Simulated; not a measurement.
# Molecular dynamics of Mg$_{7}$O$_{8}$

The input (input.yaml):

```yaml
accuracy: low
crystal:
  lattice:
    - [0.0, 4.37886, 4.37886]
    - [4.37886, 0.0, 4.37886]
    - [4.37886, 4.37886, 0.0]
  atoms:
    - { symbol: Mg, position: [0.00516737, 0.02131466, -0.03040277] }
    - { symbol: O, position: [0.23554342, 0.28112274, 0.25280057] }
    - { symbol: O, position: [0.30538097, 0.21975409, 0.70408183] }
    - { symbol: Mg, position: [-0.01722172, 0.50053092, -0.0144699] }
    - { symbol: O, position: [0.26285633, 0.74380185, 0.24070502] }
    - { symbol: Mg, position: [0.02253901, 0.52533329, 0.46088085] }
    - { symbol: O, position: [0.2585901, 0.73599281, 0.77361345] }
    - { symbol: Mg, position: [0.496778, 0.04248386, -0.01110362] }
    - { symbol: O, position: [0.74306569, 0.27220007, 0.22217475] }
    - { symbol: Mg, position: [0.4851855, -0.0092189, 0.5127363] }
    - { symbol: O, position: [0.73531024, 0.26089966, 0.76919529] }
    - { symbol: Mg, position: [0.47538999, 0.52331072, -0.01116802] }
    - { symbol: O, position: [0.73077538, 0.74048564, 0.25108304] }
    - { symbol: Mg, position: [0.5096748, 0.54125879, 0.46614306] }
    - { symbol: O, position: [0.73356442, 0.75563344, 0.74604546] }
basis:
  ecutwfc: 420.0
kpoints:
  mp_grid: { grid: [2, 2, 2] }
hamiltonian:
  xc: pbe
scf:
  occupations: { method: fermi_dirac, width: 0.05 }
  lower_state_search: "off"
md:
  timestep: 1
  n_steps: 190
  ensemble: nvt_langevin
  temperature: 1440.0
  initial_velocities: maxwell_boltzmann
  seed: 113782
  friction: 0.02
```

Launched with:

```bash
$ dft run input.yaml --threads 1 --pin off --max-ram 3072MiB --backend cpu --events-out ev --progress --plain --runs-dir out
```

It goes on from the last frame of an earlier run, with new velocities.

Output, in part (step lines):

```
md step     0: t =     0.00 fs  T =  1344.0 K  F+E_penalty+E_count = -18018.97872155 eV  E_kin = 2.605882 eV  (10 SCF iters)
md step     1: t =     1.00 fs  T =  1282.0 K  F+E_penalty+E_count = -18019.08084426 eV  E_kin = 2.485690 eV  (11 SCF iters)
md step     2: t =     2.00 fs  T =  1342.5 K  F+E_penalty+E_count = -18019.17371010 eV  E_kin = 2.602988 eV  (11 SCF iters)
md step     3: t =     3.00 fs  T =  1307.4 K  F+E_penalty+E_count = -18019.25601531 eV  E_kin = 2.534977 eV  (11 SCF iters)
md step     4: t =     4.00 fs  T =  1187.5 K  F+E_penalty+E_count = -18019.32463659 eV  E_kin = 2.302350 eV  (10 SCF iters)
md step     5: t =     5.00 fs  T =  1272.9 K  F+E_penalty+E_count = -18019.37870019 eV  E_kin = 2.468105 eV  (8 SCF iters)
md step     6: t =     6.00 fs  T =  1364.3 K  F+E_penalty+E_count = -18019.41375369 eV  E_kin = 2.645266 eV  (8 SCF iters)
md step     7: t =     7.00 fs  T =  1394.9 K  F+E_penalty+E_count = -18019.42724450 eV  E_kin = 2.704515 eV  (8 SCF iters)
[... lines left out ...]
md step   189: t =   189.00 fs  T =  1515.6 K  F+E_penalty+E_count = -18017.93817794 eV  E_kin = 2.938629 eV  (10 SCF iters)
md step   190: t =   190.00 fs  T =  1556.1 K  F+E_penalty+E_count = -18018.00789114 eV  E_kin = 3.017073 eV  (12 SCF iters)
```

The steps, from the saved trajectory:

```
time (fs)  T (K)  potential energy less start (eV)
      0.0   1344                             0.000
      6.0   1364                            -0.435
     12.0   1263                            -0.318
     18.0    916                            -0.015
     24.0   1254                             0.271
     30.0   1399                             0.326
     36.0   1091                             0.333
     42.0   1035                             0.528
     48.0    968                             0.936
     54.0    941                             0.997
     60.0   1137                             0.829
     66.0   1304                             0.401
     72.0   1261                             0.163
     78.0   1315                             0.216
     84.0   1079                             0.251
     90.0    918                             0.139
     96.0    895                            -0.098
    102.0   1156                            -0.162
    108.0   1069                             0.124
    114.0   1108                             0.436
    120.0   1279                             0.513
    126.0   1325                             0.533
    132.0   1013                             0.599
    138.0   1077                             0.628
    144.0    875                             0.699
    150.0   1106                             0.784
    156.0    961                             0.724
    162.0   1231                             0.634
    168.0   1451                             0.576
    174.0   1554                             0.801
    180.0   1186                             1.094
    186.0   1291                             1.170
```

The run went to its last step. The mean temperature of the second half is 18 % below the set value. A run of 0.19 ps of so small a system gives no equilibrium averages. Limits of this set-up: coarse k mesh, low accuracy level.

Mean squared displacements from the first frame to the last, about the centre of mass: Mg 0.13 Å², O 0.06 Å².

Last frame:

```xyz
15
Lattice="0.0000 4.3789 4.3789 4.3789 0.0000 4.3789 4.3789 4.3789 0.0000" Properties=species:S:1:pos:R:3
Mg -0.714 0.179 -0.334
O 1.705 2.352 2.146
O 3.776 4.642 2.002
Mg 1.698 0.185 1.834
O 4.015 2.255 4.203
Mg 4.103 2.382 2.013
O 5.893 4.670 3.952
Mg -0.307 2.202 1.826
O 1.867 4.508 4.294
Mg 1.434 4.774 2.354
O 4.136 6.983 4.417
Mg 1.774 2.231 4.383
O 3.773 4.483 6.285
Mg 4.122 4.255 4.081
O 6.016 6.939 6.350
```

Time of the run: 12 min on 1 thread of Arm Neoverse V2 (shared host), peak memory 0.49 GiB.
